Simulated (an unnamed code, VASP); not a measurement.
## Cross-check of Si between VASP and the unnamed code

One calculation is typed for both programs; each brings its own data sets and cutoff. How far apart do they land? The cell is taken from a series of VASP runs on this material, whose earlier steps may have relaxed, scaled or displaced it; both programs get it as it stands.

Calculated with the unnamed code; plane waves, with VASP 6.6.1 beside it; zone-centre phonons at LDA.

### Step 1. The structure

Symmetry: R-3m, No. 166, trigonal system. The conventional cell has a = 3.859 Å, b = 3.859 Å, c = 9.307 Å, α = 90.00°, β = 90.00°, γ = 120.00°. Si has 4 Si at 2.34 to 2.35 Å nearest.

Structure file:

```xyz
6
Lattice="3.8591 0.0000 0.0000 -1.9296 3.3421 0.0000 0.0000 0.0000 9.3068" Properties=species:S:1:pos:R:3 pbc="T T T"
Si    0.0000    0.0000    4.6467
Si    1.9296    1.1140    7.7490
Si    0.0000    2.2281    1.5444
Si    0.0000    0.0000    6.9868
Si    1.9296    1.1140    0.7823
Si    0.0000    2.2281    3.8845
```

### Step 2. VASP: zone-centre phonons, LDA

Second derivatives magnify differences that forces hide, and they need a tight electronic threshold.

Lines of VASP's logs that name or quote its potential files are left out.

Input file INCAR:

```
SYSTEM = Si
PREC = Accurate
ENCUT = 500
EDIFF = 1E-08
NELM = 100
ISMEAR = 0
SIGMA = 0.03
LREAL = .FALSE.
ALGO = Normal
GGA = CA
NBANDS = 18
LORBIT = 11
LWAVE = .FALSE.
LCHARG = .FALSE.
KPAR = 8
IBRION = 6
NFREE = 2
POTIM = 0.015
NSW = 1
ISIF = 2
```

Input file POSCAR:

```
Si
1.0
    3.8591089672      0.0000000000      0.0000000000
   -1.9295544835      3.3420864020      0.0000000000
    0.0000000000      0.0000000000      9.3068081828
Si
6
Direct
    0.0000000000      0.0000000000      0.4992810214
    0.6666666700      0.3333333300      0.8326143514
    0.3333333300      0.6666666700      0.1659476914
    0.0000000000      0.0000000000      0.7507189786
    0.6666666700      0.3333333300      0.0840523086
    0.3333333300      0.6666666700      0.4173856486
```

Input file KPOINTS:

```
Automatic mesh
0
Gamma
6 6 4
0 0 0
```

Potentials, in the order of the species: Si (LDA family, release 64).

The run is started by

```sh
$ mpirun -np 8 vasp_std
```

Numbers of over 12 decimals in the logs are rounded to 6 here.

Output:

```text
[banner, memory and clock lines left out]
running    8 mpi-ranks, on    1 nodes
 distrk:  each k-point on    1 cores,    8 groups
 distr:  one band on    1 cores,    1 groups

 POSCAR found type information on POSCAR Si
 POSCAR found :  1 types and       6 ions
|                                                                             |
|           W    W    AA    RRRRR   N    N  II  N    N   GGGG   !!!           |
|           W    W   A  A   R    R  NN   N  II  NN   N  G    G  !!!           |
|           W    W  A    A  R    R  N N  N  II  N N  N  G       !!!           |
|           W WW W  AAAAAA  RRRRR   N  N N  II  N  N N  G  GGG   !            |
|           WW  WW  A    A  R   R   N   NN  II  N   NN  G    G                |
|           W    W  A    A  R    R  N    N  II  N    N   GGGG   !!!           |
|                                                                             |
|     For optimal performance we recommend to set                             |
|       NCORE = 2 up to number-of-cores-per-socket                            |
|     NCORE specifies how many cores store one orbital (NPAR=cpu/NCORE).      |
|     This setting can greatly improve the performance of VASP for DFT.       |
|     The default, NCORE=1 might be grossly inefficient on modern             |
|     multi-core architectures or massively parallel machines. Do your        |
|     Unfortunately you need to use the default for GW and RPA                |
|     calculations (for HF NCORE is supported but not extensively tested      |
|     yet).                                                                   |
|                                                                             |

 LDA part: xc-table for (Slater(with rela. corr.)+CA(PZ))
 , standard interpolation
 POSCAR, INCAR and KPOINTS ok, starting setup
 FFT: planning ... GRIDC
 FFT: planning ... GRID_SOFT
 FFT: planning ... GRID
 WAVECAR not read
 entering main loop
       N       E                     dE             d eps       ncg     rms          rms(c)
DAV:   1     0.481660367646E+02    0.48166E+02   -0.93387E+03   864   0.106E+03
DAV:   2    -0.329571976320E+02   -0.81123E+02   -0.78770E+02  1132   0.151E+02
DAV:   3    -0.364607450651E+02   -0.35035E+01   -0.34892E+01  1156   0.310E+01
DAV:   4    -0.365005563514E+02   -0.39811E-01   -0.39777E-01  1156   0.414E+00
DAV:   5    -0.365013152292E+02   -0.75888E-03   -0.75863E-03  1190   0.520E-01    0.870E+00
DAV:   6    -0.359552340128E+02    0.54608E+00   -0.29409E-01   992   0.235E+00    0.524E+00
DAV:   7    -0.357074679510E+02    0.24777E+00   -0.58261E-01   994   0.335E+00    0.356E-01
DAV:   8    -0.357069450108E+02    0.52294E-03   -0.35629E-02  1006   0.101E+00    0.114E-01
DAV:   9    -0.357068610805E+02    0.83930E-04   -0.94477E-04  1164   0.169E-01    0.967E-02
DAV:  10    -0.357069047958E+02   -0.43715E-04   -0.57044E-05  1062   0.426E-02    0.418E-02
DAV:  11    -0.357069034735E+02    0.13223E-05   -0.66088E-06  1184   0.139E-02    0.720E-03
DAV:  12    -0.357069034890E+02   -0.15538E-07   -0.17261E-07  1196   0.243E-03    0.758E-03
DAV:  13    -0.357069035801E+02   -0.91039E-07   -0.97075E-08  1076   0.179E-03    0.325E-03
DAV:  14    -0.357069035706E+02    0.94431E-08   -0.17267E-08   708   0.740E-04
   1 F= -.35706904E+02 E0= -.35706904E+02  d E =-.545788E-12
[...]
2 F= -.35705468E+02 E0= -.35705468E+02  d E =-.304535E-13
[...]
3 F= -.35705468E+02 E0= -.35705468E+02  d E =-.304253E-13
[...]
4 F= -.35705246E+02 E0= -.35705246E+02  d E =-.101234E-17
 Finite differences progress:
  Degree of freedom:   2/  2
  Displacement:        1/  2
  Total:               3/  4
 bond charge predicted
       N       E                     dE             d eps       ncg     rms          rms(c)
DAV:   1    -0.357048866179E+02    0.35982E-03   -0.21285E-01   864   0.239E+00    0.233E-01
DAV:   2    -0.357054130973E+02   -0.52648E-03   -0.10304E-02  1226   0.647E-01    0.836E-02
DAV:   3    -0.357053187542E+02    0.94343E-04   -0.49714E-04  1236   0.133E-01    0.425E-02
DAV:   4    -0.357052975253E+02    0.21229E-04   -0.89847E-05  1228   0.546E-02    0.195E-02
DAV:   5    -0.357052945336E+02    0.29917E-05   -0.11003E-05  1360   0.220E-02    0.714E-03
DAV:   6    -0.357052944082E+02    0.12537E-06   -0.31539E-06  1164   0.998E-03    0.454E-03
DAV:   7    -0.357052944315E+02   -0.23287E-07   -0.27809E-07  1100   0.275E-03    0.433E-03
DAV:   8    -0.357052944315E+02   -0.11369E-10   -0.29598E-09   738   0.378E-04
   5 F= -.35705294E+02 E0= -.35705294E+02  d E =-.456625E-17
 Finite differences progress:
  Degree of freedom:   2/  2
  Displacement:        2/  2
  Total:               4/  4
```

From OUTCAR (step 2):

```text
ion  position               nearest neighbor table
   1  0.000  0.000  0.499-   4 2.34   6 2.35   6 2.35   6 2.35
   2  0.667  0.333  0.833-   5 2.34   4 2.35   4 2.35   4 2.35
   3  0.333  0.667  0.166-   6 2.34   5 2.35   5 2.35   5 2.35
   4  0.000  0.000  0.751-   1 2.34   2 2.35   2 2.35   2 2.35
   5  0.667  0.333  0.084-   2 2.34   3 2.35   3 2.35   3 2.35
   6  0.333  0.667  0.417-   3 2.34   1 2.35   1 2.35   1 2.35

  LATTYP: Found a hexagonal cell.
 ALAT       =     3.8591089672
 C/A-ratio  =     2.4116469014

 Subroutine GETGRP returns: Found 12 space group operations
 (whereof  6 operations were pure point group operations)

The static configuration has the point symmetry C_3v.
 The point group associated with its full space group is D_3d.

 Found     24 irreducible k-points:

   k-points           NKPTS =     24   k-points in BZ     NKDIM =     24   number of bands    NBANDS=     18

   dimension x,y,z NGX =    28 NGY =   28 NGZ =   70
   dimension x,y,z NGXF=    56 NGYF=   56 NGZF=  140

   ENCUT  =  500.0 eV  36.75 Ry    6.06 a.u.   7.04  7.04 16.97*2*pi/ulx,y,z

   NELECT =      24.0000    total number of electrons

 k-points in reciprocal lattice and weights: Automatic mesh
   0.00000000  0.00000000  0.00000000       0.007
   0.16666667  0.00000000  0.00000000       0.042
   0.33333333  0.00000000  0.00000000       0.042
   0.50000000  0.00000000  0.00000000       0.021
   0.16666667  0.16666667  0.00000000       0.042
   0.33333333  0.16666667  0.00000000       0.083
   0.33333333  0.33333333  0.00000000       0.014
   0.00000000  0.00000000  0.25000000       0.014
   0.16666667  0.00000000  0.25000000       0.042
[...]
0.33333333  0.16666667  0.50000000       0.083
   0.33333333  0.33333333  0.50000000       0.014

 average (electrostatic) potential at core
       1 -84.8956       2 -84.8703       3 -84.8709       4 -84.8753       5 -84.8716
       6 -84.8899

 E-fermi :   6.0716

 k-point     1 :       0.0000    0.0000    0.0000
  band No.  band energies     occupation
    ...
      8       4.7115      2.00000
      9       4.7115      2.00000
     10       5.7216      2.00000
     11       5.7216      2.00000
     12       5.9049      2.00000
     13       7.2642      0.00000
     14       7.2967      0.00000
     15       8.2563      0.00000
     16       8.2563      0.00000
     17       8.3515      0.00000
    ...

 k-point     2 :       0.1667    0.0000    0.0000
  band No.  band energies     occupation
    ...
      8       3.6702      2.00000
      9       3.8778      2.00000
     10       4.6618      2.00000
     11       5.0656      2.00000
     12       5.4100      2.00000
     13       7.6184      0.00000
     14       8.2263      0.00000
     15       8.2699      0.00000
     16       8.8567      0.00000
     17       9.1864      0.00000
    ...

 k-point     3 :       0.3333    0.0000    0.0000
  band No.  band energies     occupation
    ...
      8       2.6765      2.00000
      9       3.1279      2.00000
     10       4.1558      2.00000
     11       4.2848      2.00000
     12       4.2868      2.00000
     13       6.5878      0.00000
     14       7.7669      0.00000
     15       7.8277      0.00000
     16       8.0295      0.00000
     17       9.3690      0.00000
    ...

  FREE ENERGIE OF THE ION-ELECTRON SYSTEM (eV)
  ---------------------------------------------------
  free  energy   TOTEN  =       -35.7052944315 eV

  energy  without entropy=      -35.7052944315  energy(sigma->0) =      -35.70529443

 Eigenvectors and eigenvalues of the dynamical matrix
 ----------------------------------------------------

   1 f  =   15.246469 THz    95.796391 2PiTHz  508.567468 cm-1    63.054301 meV
             X         Y         Z           dx          dy          dz
      0.000000  0.000000  4.646713    -0.000000    0.000000    0.408248
      1.929555  1.114029  7.748982    -0.000000    0.000000    0.408248
     -0.000000  2.228058  1.544443    -0.000000    0.000000    0.408248
      0.000000  0.000000  6.986798     0.000000   -0.000000   -0.408248
      1.929555  1.114029  0.782259     0.000000   -0.000000   -0.408248
     -0.000000  2.228058  3.884528     0.000000   -0.000000   -0.408248

   2 f  =   15.122625 THz    95.018255 2PiTHz  504.436472 cm-1    62.542123 meV
             X         Y         Z           dx          dy          dz
      0.000000  0.000000  4.646713    -0.046284   -0.405616   -0.000000
      1.929555  1.114029  7.748982    -0.046284   -0.405616    0.000000
     -0.000000  2.228058  1.544443    -0.046284   -0.405616    0.000000
      0.000000  0.000000  6.986798     0.046284    0.405616    0.000000
      1.929555  1.114029  0.782259     0.046284    0.405616   -0.000000
     -0.000000  2.228058  3.884528     0.046284    0.405616   -0.000000

   3 f  =   15.122625 THz    95.018255 2PiTHz  504.436471 cm-1    62.542123 meV
             X         Y         Z           dx          dy          dz
      0.000000  0.000000  4.646713     0.405616   -0.046284   -0.000000
      1.929555  1.114029  7.748982     0.405616   -0.046284    0.000000
     -0.000000  2.228058  1.544443     0.405616   -0.046284    0.000000
      0.000000  0.000000  6.986798    -0.405616    0.046284   -0.000000
      1.929555  1.114029  0.782259    -0.405616    0.046284   -0.000000
     -0.000000  2.228058  3.884528    -0.405616    0.046284   -0.000000

   4 f  =   14.479108 THz    90.974921 2PiTHz  482.971068 cm-1    59.880754 meV
             X         Y         Z           dx          dy          dz
      0.000000  0.000000  4.646713    -0.065378   -0.572943    0.000000
      1.929555  1.114029  7.748982     0.035458    0.310741    0.000000
     -0.000000  2.228058  1.544443     0.029919    0.262202    0.000000
      0.000000  0.000000  6.986798    -0.032582   -0.285532   -0.000000
      1.929555  1.114029  0.782259    -0.032874   -0.288094    0.000000
     -0.000000  2.228058  3.884528     0.065456    0.573626   -0.000000

   5 f  =   14.479108 THz    90.974921 2PiTHz  482.971068 cm-1    59.880754 meV
             X         Y         Z           dx          dy          dz
      0.000000  0.000000  4.646713    -0.003198   -0.028024    0.000000
      1.929555  1.114029  7.748982    -0.055020   -0.482171   -0.000000
     -0.000000  2.228058  1.544443     0.058218    0.510195   -0.000000
      0.000000  0.000000  6.986798     0.056771    0.497514   -0.000000
      1.929555  1.114029  0.782259    -0.056602   -0.496035    0.000000
     -0.000000  2.228058  3.884528    -0.000169   -0.001479    0.000000

   6 f  =   14.479108 THz    90.974921 2PiTHz  482.971068 cm-1    59.880754 meV
             X         Y         Z           dx          dy          dz
      0.000000  0.000000  4.646713    -0.572186    0.065291    0.000000
      1.929555  1.114029  7.748982     0.321289   -0.036662   -0.000000
     -0.000000  2.228058  1.544443     0.250897   -0.028629   -0.000000
      0.000000  0.000000  6.986798    -0.296425    0.033825   -0.000000
      1.929555  1.114029  0.782259    -0.277094    0.031619    0.000000
     -0.000000  2.228058  3.884528     0.573519   -0.065443    0.000000

   7 f  =   14.479108 THz    90.974921 2PiTHz  482.971068 cm-1    59.880754 meV
             X         Y         Z           dx          dy          dz
      0.000000  0.000000  4.646713     0.040641   -0.004637    0.000000
      1.929555  1.114029  7.748982     0.475207   -0.054226   -0.000000
     -0.000000  2.228058  1.544443    -0.515848    0.058863   -0.000000
      0.000000  0.000000  6.986798    -0.491102    0.056039   -0.000000
      1.929555  1.114029  0.782259     0.502263   -0.057313    0.000000
     -0.000000  2.228058  3.884528    -0.011161    0.001273   -0.000000

   8 f  =   13.708679 THz    86.134171 2PiTHz  457.272314 cm-1    56.694516 meV
             X         Y         Z           dx          dy          dz
      0.000000  0.000000  4.646713     0.000000   -0.000000    0.094738
      1.929555  1.114029  7.748982    -0.000000   -0.000000    0.445854
     -0.000000  2.228058  1.544443    -0.000000   -0.000000   -0.540592
      0.000000  0.000000  6.986798     0.000000    0.000000   -0.484462
      1.929555  1.114029  0.782259    -0.000000    0.000000   -0.029747
     -0.000000  2.228058  3.884528    -0.000000    0.000000    0.514210

   9 f  =   13.708679 THz    86.134171 2PiTHz  457.272314 cm-1    56.694516 meV
             X         Y         Z           dx          dy          dz
      0.000000  0.000000  4.646713    -0.000000    0.000000   -0.569524
      1.929555  1.114029  7.748982     0.000000    0.000000    0.366808
     -0.000000  2.228058  1.544443     0.000000    0.000000    0.202717
      0.000000  0.000000  6.986798    -0.000000   -0.000000    0.314054
      1.929555  1.114029  0.782259     0.000000   -0.000000   -0.576583
     -0.000000  2.228058  3.884528     0.000000   -0.000000    0.262530

  10 f  =    8.639205 THz    54.281725 2PiTHz  288.172856 cm-1    35.728864 meV
             X         Y         Z           dx          dy          dz
      0.000000  0.000000  4.646713     0.000000    0.000000   -0.094561
      1.929555  1.114029  7.748982     0.000000   -0.000000    0.540529
     -0.000000  2.228058  1.544443     0.000000   -0.000000   -0.445968
      0.000000  0.000000  6.986798     0.000000   -0.000000    0.356845
      1.929555  1.114029  0.782259     0.000000   -0.000000    0.214638
     -0.000000  2.228058  3.884528     0.000000   -0.000000   -0.571483

  11 f  =    8.639205 THz    54.281725 2PiTHz  288.172856 cm-1    35.728864 meV
             X         Y         Z           dx          dy          dz
      0.000000  0.000000  4.646713    -0.000000   -0.000000    0.569554
      1.929555  1.114029  7.748982     0.000000   -0.000000   -0.202885
     -0.000000  2.228058  1.544443     0.000000   -0.000000   -0.366669
      0.000000  0.000000  6.986798     0.000000   -0.000000    0.453867
      1.929555  1.114029  0.782259     0.000000   -0.000000   -0.535970
     -0.000000  2.228058  3.884528    -0.000000   -0.000000    0.082103

  12 f  =    2.996201 THz    18.825687 2PiTHz   99.942512 cm-1    12.391287 meV
             X         Y         Z           dx          dy          dz
      0.000000  0.000000  4.646713    -0.008820   -0.077352   -0.000000
      1.929555  1.114029  7.748982     0.060583    0.530914    0.000000
     -0.000000  2.228058  1.544443    -0.051764   -0.453563    0.000000
      0.000000  0.000000  6.986798     0.061778    0.541382   -0.000000
      1.929555  1.114029  0.782259    -0.049634   -0.434902    0.000000
     -0.000000  2.228058  3.884528    -0.012144   -0.106480    0.000000

  13 f  =    2.996201 THz    18.825687 2PiTHz   99.942512 cm-1    12.391287 meV
             X         Y         Z           dx          dy          dz
      0.000000  0.000000  4.646713     0.064866    0.568388    0.000000
      1.929555  1.114029  7.748982    -0.024787   -0.217206   -0.000000
     -0.000000  2.228058  1.544443    -0.040079   -0.351182   -0.000000
      0.000000  0.000000  6.986798    -0.021638   -0.189615   -0.000000
      1.929555  1.114029  0.782259    -0.042688   -0.374043   -0.000000
     -0.000000  2.228058  3.884528     0.064326    0.563658   -0.000000
    [... 42 further lines ...]
      0.000000  0.000000  6.986798    -0.031193    0.407039    0.003615
      1.929555  1.114029  0.782259    -0.031193    0.407039    0.003615
     -0.000000  2.228058  3.884528    -0.031193    0.407039    0.003615

 ELASTIC MODULI CONTR FROM IONIC RELAXATION (kBar)
 Direction    XX          YY          ZZ          XY          YZ          ZX
 --------------------------------------------------------------------------------
 XX        -248.1339     86.8285    183.9570     -0.0000   -114.0529     -0.0000
 YY          86.8285   -248.1339    183.9570     -0.0000    114.0529      0.0000
 ZZ         183.9570    183.9570   -419.5789      0.0000     -0.0000     -0.0000
 XY          -0.0000     -0.0000      0.0000   -167.4812      0.0000   -114.0529
 YZ        -114.0529    114.0529     -0.0000      0.0000    -77.6688     -0.0000
 ZX          -0.0000      0.0000     -0.0000   -114.0529     -0.0000    -77.6688
 --------------------------------------------------------------------------------

 total charge
# of ion       s       p       d       tot
------------------------------------------
    1        0.757   0.948   0.000   1.706
    2        0.757   0.948   0.000   1.706
    3        0.757   0.948   0.000   1.706
    4        0.757   0.948   0.000   1.706
    5        0.757   0.948   0.000   1.706
    6        0.757   0.948   0.000   1.706
--------------------------------------------------
tot          4.545   5.690   0.000  10.235

[... 3 further parts left out ...]
```

The last energy, forces, stress and levels in OUTCAR belong to the last displaced cell, not to the cell of POSCAR.

(Continued in part 2 of 2.)

[Lines on the potential files, build, host, timing and source positions are cut from VASP's logs without a mark.]

[Logs are printed without paths, hosts, clocks, repeated set-up lines and the standing remarks that a program may print on its own settings, such as how far it seeks lower states.]

[Hosts, paths, dates, database ids (printed as entryN), source tags and the programs' standing remarks are cut or masked in the printed files.]
